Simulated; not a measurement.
Si: generalised stacking fault

Theory: DFT LDA, scalar-relativistic, plane waves, PAW. The runs took a 420 eV cutoff, a Γ-centred 10×10×3 mesh and Gaussian smearing (0.03 eV). No spin polarisation. Energies are free energies at this smearing, counted from the undisturbed cell; pressure is positive in compression.

Zero of the scan (relaxed at this level; this form isn't the usual structure):

```
CELL_PARAMETERS angstrom
-3.80198 0.00000 0.00000
-1.90099 -3.29261 0.00000
0.00000 0.00000 12.57824
ATOMIC_POSITIONS crystal
Si 0.33333 0.33333 0.90652
Si 0.33333 0.33333 0.40652
Si 0.66667 0.66667 0.15652
Si 0.66667 0.66667 0.65652
Si 0.33333 0.33333 0.09348
Si 0.33333 0.33333 0.59348
Si 0.66667 0.66667 0.34348
Si 0.66667 0.66667 0.84348
```

The cut lies on the cell's a–b face, a (0 0 1) plane (indices in the standard cell, whose axes needn't be the Cartesian ones shown) of area 12.52 Å², between layers 2.35 Å apart. Vector c is tilted by f times 1·a + 0·b (length 3.802 Å) with the atoms' Cartesian places fixed: one unrelaxed fault a cell.

```
     f  γ (mJ/m²) shear traction, the slope of γ along the slip (GPa) gap on the mesh (eV)
0.0000          0                                                  0.0                  0.27
0.1000         81                                                  4.4                  0.28
0.2000        354                                                 10.1                  0.27
0.3000        838                                                 14.9                  0.00
0.4000       1406                                                 13.3                  0.00
0.5000       1695                                                  0.0                  0.00
```

By symmetry 0.6000 repeats 0.4000, 0.8000 repeats 0.2000, 0.7000 repeats 0.3000, 0.9000 repeats 0.1000 in energy, with the opposite slope along the path.

Cost: 6 runs of about 1.1 core-minutes in all, on Intel Xeon 6975P-C (Granite Rapids) (shared hosts).